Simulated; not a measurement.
**Co3Sn2S2: single point with PBEsol**

The system is Co3Sn2S2.

```
CELL_PARAMETERS angstrom
2.67869 1.54655 4.37580
-2.67869 1.54655 4.37580
0.00000 -3.09309 4.37580
ATOMIC_POSITIONS crystal
Sn 0.00000 0.00000 0.00000
Sn 0.50000 0.50000 0.50000
Co 0.00000 0.50000 0.00000
Co 0.50000 0.00000 0.00000
Co 0.00000 0.00000 0.50000
S 0.71700 0.71700 0.71700
S 0.28300 0.28300 0.28300
```

- Program: an electronic-structure code
- Task: single point
- Functional: PBEsol
- Potentials or basis: built-in PAW
- Cutoff: 420 eV (not typed: the program's choice for these potentials)
- k mesh: 6 × 6 × 6
- Occupations: fermi-dirac, width 0.05 eV
- Spin: collinear spin, ferromagnetic start
- Starting moments: [0.0, 0.0, 2.0, 2.0, 2.0, 0.0, 0.0] μB

```json
{"Pressure": "-5.4 GPa", "Largest force": "0.754 eV/Å", "Band gap on the k mesh": "none (metal or under the smearing width)", "Net moment": "0.93 μB per cell", "Absolute moment": "1.16 μB per cell", "Site moments": "Sn -0.01, -0.00; Co +0.32; S +0.01 μB"}
```

Forces in eV/Å, atoms in the order of the input:
```
Sn   0.000  0.000  0.000
Sn   0.000  0.000  0.000
Co   0.000  0.000  0.000
Co   0.000  0.000  0.000
Co   0.000  0.000  0.000
S    0.000  0.000  0.754
S    0.000  0.000 -0.754
```

Stress tensor (GPa, compression positive):
```
-5.14  0.00  0.00
 0.00 -5.14  0.00
 0.00  0.00 -5.98
```

Levels at points of the mesh, in eV from the Fermi level:
Spin up:
```
              k point  band 43  band 44  band 45  band 46  band 47  band 48  band 49  band 50
   (0.00, 0.00, 0.00)    -0.98    -0.92    -0.92    -0.31     0.00     0.00     0.13     0.65
  (0.00, 0.00, -0.50)    -1.01    -0.93    -0.44     0.00     0.17     0.43     1.35     1.85
 (0.00, -0.50, -0.50)    -1.08    -1.05    -0.84    -0.31     0.55     1.04     2.21     2.32
(-0.50, -0.50, -0.50)    -0.95    -0.38    -0.38    -0.31     0.21     0.21     1.48     2.57
```
Spin down:
| k point | band 42 | band 43 | band 44 | band 45 | band 46 | band 47 | band 48 | band 49 |
| --- | --- | --- | --- | --- | --- | --- | --- | --- |
| (0.00, 0.00, 0.00) | -1.21 | -0.75 | -0.68 | -0.68 | 0.25 | 0.35 | 0.35 | 0.39 |
| (0.00, 0.00, -0.50) | -0.92 | -0.71 | -0.71 | -0.29 | 0.19 | 0.61 | 0.62 | 1.54 |
| (0.00, -0.50, -0.50) | -0.88 | -0.86 | -0.78 | -0.63 | 0.15 | 0.71 | 1.20 | 2.37 |
| (-0.50, -0.50, -0.50) | -0.72 | -0.72 | -0.40 | -0.40 | 0.25 | 0.62 | 0.62 | 1.63 |

It took 12 s on 4 threads of AMD EPYC 7R43 64-Core Processor (Zen 3) (shared host), peak memory 0.73 GiB.

Caveat: the PAW data sets come from PBE, with cores solved anew for the run's functional, which leaves a small shift of forces and pressure. With open d or f shells a metallic result of PBEsol can be an artefact of self-interaction; +U or a hybrid may open a gap.
